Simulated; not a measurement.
**P2Ru: the band gap up the ladder of functionals**

An exercise on one series of results from a longer session: the logs are not shown, and one member is left open.

Code: an electronic-structure code. PAW datasets, plane waves. The values are computed, spin-unpolarised, and not measurements.

**Starting point**

The cell was relaxed beforehand with r2SCAN.

The symmetry is Pnnm (No. 58, orthorhombic); conventional cell a = 5.117 Å, b = 5.902 Å, c = 2.896 Å, 14.58 Å³ an atom. Near P stand 1 P at 2.24 Å and 3 Ru at 2.36–2.37 Å; near Ru stand 6 P at 2.36–2.37 Å.

Coordinates:

```
CELL_PARAMETERS angstrom
5.11675 0.00000 0.00000
0.00000 5.90234 0.00000
0.00000 0.00000 2.89608
ATOMIC_POSITIONS crystal
P 0.33716 0.87354 0.50000
P 0.66284 0.12646 0.50000
P 0.16284 0.37354 0.00000
P 0.83716 0.62646 0.00000
Ru 0.50000 0.50000 0.50000
Ru 0.00000 0.00000 0.00000
```

Set-up of the first run:

The input, input.yaml:

```yaml
crystal:
  lattice:
    - [5.1167468788, 0.0, 0.0]
    - [0.0, 5.902341248, 0.0]
    - [0.0, 0.0, 2.8960807322]
  atoms:
    - { symbol: P, position: [0.3371596688, 0.8735372602, 0.5] }
    - { symbol: P, position: [0.6628403312, 0.1264627398, 0.5] }
    - { symbol: P, position: [0.1628403312, 0.3735372602, 0.0] }
    - { symbol: P, position: [0.8371596688, 0.6264627398, 0.0] }
    - { symbol: Ru, position: [0.5, 0.5, 0.5] }
    - { symbol: Ru, position: [0.0, 0.0, 0.0] }
kpoints:
  mp_grid: { grid: [6, 4, 8] }
  band_path:
    path:
      - [[0.0, 0.0, 0.0], [0.5, 1.26328840424e-35, 1.872349544454e-19], [0.5, 0.5, 1.872349544454e-19], [-1.228045169698e-50, 0.5, -1.701589523904e-34], [0.0, 0.0, 0.0], [-5.459343890471e-35, -1.072276036675e-50, 0.5], [0.5, 1.26328840424e-35, 0.5], [0.5, 0.5, 0.5], [6.710815234871e-36, 0.5, 0.5], [-5.459343890471e-35, -1.072276036675e-50, 0.5]]
      - [[0.5, 1.26328840424e-35, 1.872349544454e-19], [0.5, 1.26328840424e-35, 0.5]]
      - [[-1.228045169698e-50, 0.5, -1.701589523904e-34], [6.710815234871e-36, 0.5, 0.5]]
      - [[0.5, 0.5, 1.872349544454e-19], [0.5, 0.5, 0.5]]
    npoints: 10
hamiltonian:
  xc: pbe
scf:
  occupations: { method: fermi_dirac, width: 0.02 }
  n_extra_bands: 5
output:
  forces: true
  stress: true
  eigenvalues: true
```

Started as:

```console
dft run input.yaml --threads 2 --pin off --max-ram 29491MiB --backend cpu --events-out ev --progress --plain --runs-dir out
```

Steps of the session up to this table: PBE band path; r2SCAN at the same geometry; HSE06; PBE+SOC at the same geometry; PBE0; Single point with LDA; Single point with DDH-PBE0; r2SCAN0 at the same geometry.

One of the session's tables, all rows but one given; the rest of the session is left out.

| level | gap (eV) |
| --- | --- |
| PBE | 0.50 |
| r2SCAN | 0.62 |
| HSE06 | 1.06 |
| PBE+SOC | 0.49 |
| PBE0 | 1.73 |
| LDA | 0.45 |
| DDH-PBE0 | ? |
| r2SCAN0 | 1.83 |

**Question.** Estimate the row for DDH-PBE0.

As computed: gap (eV): 0.71. In the column «gap (eV)» it lies between r2SCAN (0.62) and HSE06 (1.06).

Meshes: PBE 6×4×8, r2SCAN 6×4×8, HSE06 4×4×6, PBE+SOC 6×4×8, PBE0 4×4×6, LDA 6×4×8, DDH-PBE0 4×4×6, r2SCAN0 4×4×6

PBE reaches 47 % of the HSE06 value, and r2SCAN 58 %. PBE0 lies 0.67 eV above HSE06, which differs from it by screening the long-range exchange.

To keep in mind: Warnings in the runs' records: stress scf threshold loose, stress exchange threshold loose.

Time and hardware: 8 timed runs behind this (inputs of 6 atoms) needed 3.6 s to 2.9 min of wall time each (median 36 s), on 2 threads of AMD EPYC 7R13 (Zen 3), plus one NVIDIA H100 GPU for 5 of the runs. Among them: LDA single point, 3.6 s on 2 threads; PBE band structure, 6.3 s on 2 threads; r2SCAN single point, 10 s on 2 threads; PBE0 single point, 50 s on one NVIDIA H100 GPU, with 2 threads; r2SCAN0 single point, 63 s on one NVIDIA H100 GPU, with 2 threads; HSE06 single point, 73 s on one NVIDIA H100 GPU, with 2 threads. Each time covers all that its run computed. The hosts were shared, and the program was a development build.
